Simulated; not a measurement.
## A plane-wave run on CaZn2P2

Input file of the program:

```yaml
crystal:
  lattice:
    - [2.035873, 3.526235, 0.0]
    - [-2.035873, 3.526235, 0.0]
    - [0.0, 0.0, 6.89313]
  atoms:
    - { symbol: Zn, position: [0.3333, 0.3334, 0.6318] }
    - { symbol: Zn, position: [0.6667, 0.6666, 0.3682] }
    - { symbol: P, position: [0.3333, 0.3334, 0.2606] }
    - { symbol: P, position: [0.6667, 0.6666, 0.7394] }
    - { symbol: Ca, position: [0.0, 0.0, 0.0] }
  symmetry: { tolerance: 0.0003 }
kpoints:
  mp_grid: { grid: [7, 7, 4], shift: [0, 0, 0] }
  band_path:
    path:
      - [0.0, 0.0, 0.0]
      - [0.49999999, 0.5, 0.0]
      - [0.33333332, 0.66666668, 0.0]
      - [0.0, 0.0, 0.0]
      - [0.0, 0.0, 0.5]
      - [0.49999999, 0.5, 0.5]
      - [0.33333332, 0.66666668, 0.5]
      - [0.0, 0.0, 0.5]
      - [0.49999999, 0.5, 0.5]
      - [0.49999999, 0.5, 0.0]
      - [0.33333332, 0.66666668, 0.5]
    npoints: 6
magnetization:
  spin_polarized: false
scf:
  occupations: { method: cold, width: 0.0413 }
  lower_state_search: "off"
  max_iter: 200
hamiltonian:
  pseudopotentials: { kind: paw }
  xc: r2scan
basis:
  ecutwfc: 500
  fft_grid_basis: typed
output:
  forces: true
  stress: true
  eigenvalues: true
  bader: true
  populations: true
  elf: true
  write_potential: true
  volumetric_format: npy
  dos:
    e_range: [-12, 8]
    de: 0.05
    projected: { site_lists: { Ca: [Ca], P: [P], Zn: [Zn] } }
checkpoint:
  read: saved_state
```

The run starts from an earlier solution of this cell. 

Excerpt of what it printed:

```
Warning: the atoms were moved onto the symmetric positions of the space group found under crystal.symmetry.tolerance 3.0e-4 (fractional; no operation is sought that the atoms, as they stand in a round, miss by more than twice it, and no atom is moved by as much as it), and the run uses the moved positions.
Pseudopotentials: kind: paw
Pseudopotential: Zn, paw, valence charge 12, recommended cutoff 500 eV (meta_gga), Zn.paw
Pseudopotential: P, paw, valence charge 5, recommended cutoff 500 eV (meta_gga), P.paw
Pseudopotential: Ca, paw, valence charge 10, recommended cutoff 500 eV (meta_gga), Ca.paw
Functional definition: r2SCAN
  exchange = r2scan_x(k0 = k0, k1 = k1, a1 = a1)
  correlation = r2scan_c
Crystal: 5 atoms, lattice volume = 98.971 Å³
Basis set: ecut = 500 eV, 2539 PW (Γ), exchange–correlation on 120×120×216 points (64 copies of the dense FFT grid, shifted against one another)
Bands: 27, of which v1, the nominal top of the filled ones, is band 22 counted from 1 (21 counted from 0)
Symmetry: 12 space group operations
Space group: P-3m1 (ITA 164), of the structure as read, at distance tolerance 1.4e-3 Å
k-points: 28 of 196
Initial density: read from a saved state, or passed on in memory by an earlier SCF of this step, an earlier step, the calling program or the single point that the run made first
Functional: x = r2scan, c = r2scan; τ floored in thin density (d = 2e-4 eV/Å³)
SCF iter   1: F=—  Δρ=1.11e-3  dr2=8.48e-4  dr2_τ=3.37e-4
SCF iter   2: F=—  S|Δr|=    0.00e0  Δρ=5.30e-4  dr2=1.36e-4  dr2_τ=2.84e-5
SCF iter   3: F=—  S|Δr|=    0.00e0  Δρ=2.28e-4  dr2=3.65e-5  dr2_τ=3.43e-6
SCF iter   4: F=—  S|Δr|=    0.00e0  Δρ=8.11e-5  dr2=4.79e-6  dr2_τ=2.06e-7
SCF iter   5: F=—  S|Δr|=    0.00e0  Δρ=2.18e-5  dr2=5.14e-7  dr2_τ=3.44e-8
SCF iter   6: F=-9995.5292 eV  S|Δr|=    0.00e0  Δρ=5.81e-6  dr2=4.12e-8  dr2_τ=2.45e-9
Free energy (F): -9995.5292 eV
Harris-Foulkes:  -9995.5292 eV  (|F-HF|=2.15e-8)
Internal energy: -9995.5292 eV  (E = F + TS)
E sigma→0 (E₀):  -9995.5292 eV
Fermi energy:    8.5315 eV
--- Per-component energies (eV) ---
  E_band       = -97.1958
  E_kinetic    = 678.1774
  E_local      = -4678.2483  (includes V_loc(G=0)·N_el)
  E_nonlocal   = 1362.7628
  E_hartree    = 1921.4754
  E_xc         = -502.3652
  E_vxc        = -432.2615  (∫ρ·V_xc dr)
  E_paw        = -5713.1598  (= ΣΔE_a)
  E_vpaw       = -893.8337  (= ΣTr[D̂ρ^β])
  E_aug_tail   = -0.0001  (compensation charges beyond the density's cutoff)
  E_vtau       = 23.2558  (kinetic-family band-sum trace: ∫τ·v_τ [+ j·A + Jᵃ·Aᵃ] dr)
  E_ewald      = -3063.4039
  E_core_change = -0.7676  (= ΣΔE_core)
  E_smearing   = 0.0000  (= −TS)
--- Forces (eV/Å), atoms counted from 1 ---
  atom   1  Zn     0.0000     0.0000     0.0212
  atom   2  Zn     0.0000     0.0000    -0.0212
  atom   3  P      0.0000     0.0000     0.2915
  atom   4  P      0.0000     0.0000    -0.2915
  atom   5  Ca     0.0000     0.0000     0.0000
--- Stress (GPa, compression-positive) ---
       -3.1594       0.0000       0.0000
        0.0000      -3.1594       0.0000
        0.0000       0.0000      -2.9245
  P = ⅓ Tr σ = -3.0811 GPa (-30.811 kbar)
--- Löwdin populations: 5 sites ---
  site symbol       q [e]
     0     Zn     10.7776
     1     Zn     10.7776
     2      P      6.6322
     3      P      6.6322
     4     Ca      8.4300
  spilling = 0.0171 (of n_electrons = 44.0000)
```

Origin: a database entry at a rescaled volume.

The run behind this (5 atoms in its input) took 61 s (wall time) on one thread (processor not recorded). The program was a development build.
